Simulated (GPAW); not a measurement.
Here is a GPAW 26.7.0 calculation.

Contents of run.py:

```python
from ase import Atoms
from ase.filters import FrechetCellFilter
from ase.io import write
from ase.optimize import BFGS
from ase.units import GPa
from gpaw import GPAW, PW, setup_paths

setup_paths.insert(0, '.')

atoms = Atoms(['Mo'],
              cell=[[-1.5838089719, 1.5838089719, 1.5838089719],
                    [1.5838089719, -1.5838089719, 1.5838089719],
                    [1.5838089719, 1.5838089719, -1.5838089719]],
              scaled_positions=[[0.0, 0.0, 0.0]],
              pbc=True)

calc = GPAW(mode=PW(600),
            xc='PBEsol',
            kpts={'size': (12, 12, 12), 'gamma': True},
            occupations={'name': 'fermi-dirac', 'width': 0.05},
            nbands=16,
            convergence={'density': 1e-05, 'forces': 0.0001},
            maxiter=150,
            txt='gpaw.txt')
atoms.calc = calc
opt = BFGS(FrechetCellFilter(atoms, scalar_pressure=20 * GPa), trajectory='relax.traj', logfile='-')
done = opt.run(fmax=0.02, steps=60)
calc.write('gs.gpw')
write('result.traj', atoms)
print('Converged:', done)
print('Cell:', atoms.cell.cellpar().round(4))
print('Volume:', round(atoms.get_volume(), 4))
print(atoms.get_scaled_positions().round(5))
```

Potentials or basis: PAW data sets generated in the run's folder for this functional, pw.

Run with:

```console
$ gpaw-setup -f PBEsol Mo
$ OMP_NUM_THREADS=1 python run.py
```

Q: Predict the band gap on the k mesh.

A: None (metal or under the smearing width).

Q: Predict the space group after relaxing (to 0.05 Å).

A: Im-3m (No. 229).

Q: Estimate the relaxed volume.

A: 14.37 Å³/atom.

Q: What does it give for the relaxed cell?

A: a = 2.653 Å, b = 2.653 Å, c = 2.653 Å, α = 109.47°, β = 109.47°, γ = 109.47°.

Final structure:
```yaml
crystal:
  lattice:
    - [-1.53143, 1.53143, 1.53143]
    - [1.53143, -1.53143, 1.53143]
    - [1.53143, 1.53143, -1.53143]
  atoms:
    - { symbol: Mo, position: [0.00000, 0.00000, 0.00000] }
```

Caveat: the real-space grid changes only in steps as the cell moves.

The PBEsol cell relaxation behind this took 48 s on one thread of Intel Xeon Platinum 8259CL (Skylake/Cascade Lake). The host was shared with other jobs, which can slow a run.
